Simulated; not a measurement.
# MgAl3: what symmetry allows forces and stress to be

```xyz
4
Lattice="-1.9332 2.1276 4.3077 1.9332 -2.1276 4.3077 1.9961 2.1904 -4.3077" Properties=species:S:1:pos:R:3 pbc="T T T"
Mg   -0.1631    0.0326    0.0000
Al    0.1902   -0.1276    4.3077
Al    1.9510    0.0789    2.1564
Al    0.0178    2.2065    2.1512
```

Theory: DFT PBE, scalar-relativistic, plane waves, PAW.

Cutoff 420 eV; k points 12×12×12 on the computed 4-atom cell (Γ-centred); Gaussian smearing, width 0.10 eV; no spin polarisation.

This distorted cell has space group Cm, with 2 operations.

Q: Without a calculation: in which directions can each atom feel a force?

A: A force must be left unchanged by every operation that keeps its atom in place, so it lies in the space that those operations leave fixed. Atoms that the group maps onto each other feel forces of one size.
| atom | site symmetry | operations at the site | equivalent to atom | allowed force (Cartesian) |
| --- | --- | --- | --- | --- |
| Mg1 | m | 2 | 1 | in the plane normal to (0.00, 0.00, 1.00) |
| Al2 | m | 2 | 2 | in the plane normal to (0.00, 0.00, 1.00) |
| Al3 | 1 | 1 | 3 | any direction |
| Al4 | 1 | 1 | 3 | any direction |

That leaves 7 independent force components of 12, tied by 2 conditions that the forces sum to zero, so 5 remain. A relaxation in this cell that keeps the symmetry moves the atoms in these directions alone.

Q: And the stress tensor?

A: It must be invariant under the point group, which leaves 4 independent components: yz, xz vanish.

Q: Do the computed values obey this?

A: Yes. Forces (eV/Å):
```
Mg1  1.423 -0.887  0.000
Al2 -1.453  0.995  0.000
Al3  0.015 -0.054  0.147
Al4  0.015 -0.054 -0.147
```

Stress (GPa, compression positive, xx yy zz yz xz xy): 3.19 0.02 -1.34 0.00 0.00 -2.99. The program imposes the same operations on density, forces and stress, so this confirms the analysis and is no independent test of the calculation.

Time and hardware: the PBE single point behind this (4 atoms in its input) took 55 s on one thread (processor not recorded). The command was `dft run input.yaml --threads 1 --pin off --max-ram 1331MiB --backend cpu --events-out ev --progress --plain --runs-dir out`. The program was a development build.
